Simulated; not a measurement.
The cell is Bi2S3 (Pnma) from a database of computed structures; cell and atoms were relaxed with r2SCAN+rVV10. It is orthorhombic, Pnma (No. 62); a = 11.355 Å, b = 3.986 Å, c = 11.078 Å in the conventional setting, 25.07 Å³ an atom. Bi has 6 S at 2.68–3.04 Å; Bi has 5 S at 2.61–2.96 Å; S has 5 Bi at 2.61–3.04 Å; S has 3 Bi at 2.68–2.99 Å; S has 3 Bi at 2.71–2.74 Å.

```yaml
crystal:
  lattice:
    - [11.35534, 0.00000, 0.00000]
    - [0.00000, 3.98606, 0.00000]
    - [0.00000, 0.00000, 11.07824]
  atoms:
    - { symbol: Bi, position: [0.01328, 0.25000, 0.32557] }
    - { symbol: Bi, position: [0.98672, 0.75000, 0.67443] }
    - { symbol: Bi, position: [0.48672, 0.75000, 0.82557] }
    - { symbol: Bi, position: [0.51328, 0.25000, 0.17443] }
    - { symbol: Bi, position: [0.16086, 0.75000, 0.03270] }
    - { symbol: Bi, position: [0.83914, 0.25000, 0.96730] }
    - { symbol: Bi, position: [0.33914, 0.25000, 0.53270] }
    - { symbol: Bi, position: [0.66086, 0.75000, 0.46730] }
    - { symbol: S, position: [0.45092, 0.75000, 0.37143] }
    - { symbol: S, position: [0.54908, 0.25000, 0.62857] }
    - { symbol: S, position: [0.04908, 0.25000, 0.87143] }
    - { symbol: S, position: [0.95092, 0.75000, 0.12857] }
    - { symbol: S, position: [0.12164, 0.75000, 0.44265] }
    - { symbol: S, position: [0.87836, 0.25000, 0.55735] }
    - { symbol: S, position: [0.37836, 0.25000, 0.94265] }
    - { symbol: S, position: [0.62164, 0.75000, 0.05735] }
    - { symbol: S, position: [0.71415, 0.25000, 0.30669] }
    - { symbol: S, position: [0.28585, 0.75000, 0.69331] }
    - { symbol: S, position: [0.78585, 0.75000, 0.80669] }
    - { symbol: S, position: [0.21415, 0.25000, 0.19331] }
```

The questions ask for values computed with a PAW code on this geometry. The values are computed, non-magnetic.

Given (2×6×2 mesh): r2SCAN gives an indirect gap of 1.64 eV, from k = (1/3, 0, -0.062) to Γ; the least direct gap is 1.68 eV at Γ–Z (0.40 of the way from Γ).

(1) How does the gap change from r2SCAN to PBE+SOC (2×6×2)?

(2) Estimate the gap with HSE06 on 2×4×2.

(3) What does PBE0 give for the gap (2×4×2 mesh)?

(4) How do these values compare with experiment?

Results:

(1) The PBE+SOC gap is indirect, 0.94 eV (k = (1/3, 0, -0.062) to Γ–Z (0.30 of the way from Γ)), below the direct gap of 0.97 eV at Γ–Z (0.40 of the way from Γ). The gap differs by -0.70 eV from r2SCAN's.

(2) HSE06 gives an indirect gap of 1.98 eV, from k = (1/3, 0, -0.062) to Γ–Z (0.30 of the way from Γ); the least direct gap is 2.01 eV at Γ–Z (0.40 of the way from Γ). The gap differs by +0.34 eV from r2SCAN's.

(3) The PBE0 gap is indirect, 2.59 eV (k = (1/3, 0, -0.062) to Γ–Z (0.30 of the way from Γ)), below the direct gap of 2.62 eV at Γ–Z (0.40 of the way from Γ). The gap differs by +0.95 eV from r2SCAN's.

(4)
Comparison with experiment:
- Gap, measured 1.3 eV: r2SCAN 1.64 (+0.34), PBE+SOC 0.94 (-0.36), HSE06 1.98 (+0.68), PBE0 2.59 (+1.29) eV. Source: about 1.3 eV (band gap, approximate experimental value from earlier reports; Rounded literature value cited in the theory part for comparison with the calculated gap; sample, method and temperature not stated; quoted in “Thermoelectric Performance of n-Type Magnetic Element Doped Bi2S3”, 2022, pmc:9096796).
Measured gaps include zero-point and thermal shifts, optical ones also the exciton binding, and spin-orbit coupling, which only the levels marked +SOC hold. Reports marked as nanostructured, strained, doped, implanted or mixed samples, and transport gaps, were set aside.

Where an edge lies off the special points, it is a point of the mesh or the k point where a search put PBE's edge or least direct gap, reused for the other functionals, whose own edges may lie a little apart.

Coordinates of k points refer to the reciprocal vectors of the primitive cell of the runs.

The meshes of the hybrids are coarse, so their gaps aren't converged to the digits shown.

PBE's own run along the path (1.37 eV) came before the search for the edges and missed one, so it isn't listed.

Run times: 7 timed runs behind this (inputs of 20 atoms) needed 18 s to 4 min of wall time each (median 36 s), on one NVIDIA H100 GPU, with 2 threads of AMD EPYC 7R13 (Zen 3). For example: PBE band structure, 20 s; r2SCAN single point, 21 s; r2SCAN+rVV10 relaxation, 41 s; PBE0 single point, 3.5 min; HSE06 single point, 4 min. Each time covers all that its run computed. The hosts were shared, so the times are rough. The program was a development build.
